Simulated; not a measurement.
Crystal: TiPd.

```
CELL_PARAMETERS angstrom
2.78078 0.00000 0.00000
0.00000 4.55759 0.00000
-0.25839 0.00000 4.88431
ATOMIC_POSITIONS crystal
Pd 0.51180 0.25000 0.18446
Pd 0.48820 0.75000 0.81554
Ti 0.95479 0.25000 0.70033
Ti 0.04521 0.75000 0.29967
```

The cell comes from a database or a generator and needn't be the stable form of this composition.

Base run:

| Quantity | Value |
| --- | --- |
| Program | unnamed code |
| Functional | r2SCAN |
| Potentials or basis | all-electron LAPW, scalar-relativistic |
| Cutoff | 245 eV (chosen from the basis error) |
| Basis error allowed | 0.002 eV/atom |
| k mesh | 10 × 6 × 6 |
| Occupations | fermi-dirac, width 0.05 eV |
| Spin | no spin polarisation |

Its results: pressure -0.4 GPa; largest force 0.041 eV/Å.

Problem. The run is repeated on the same cell with these changes: functional from r2SCAN to LDA. What comes out?

Solution. Pressure -9.0 GPa; largest force 0.051 eV/Å.

Wall times with 4 atoms in the input: LDA band structure, 55 s; r2SCAN band structure, 61 s. They ran on 2 threads of Arm Neoverse V2. Each time covers all that its run computed. The hosts were shared, so the times are rough. The program was a development build.
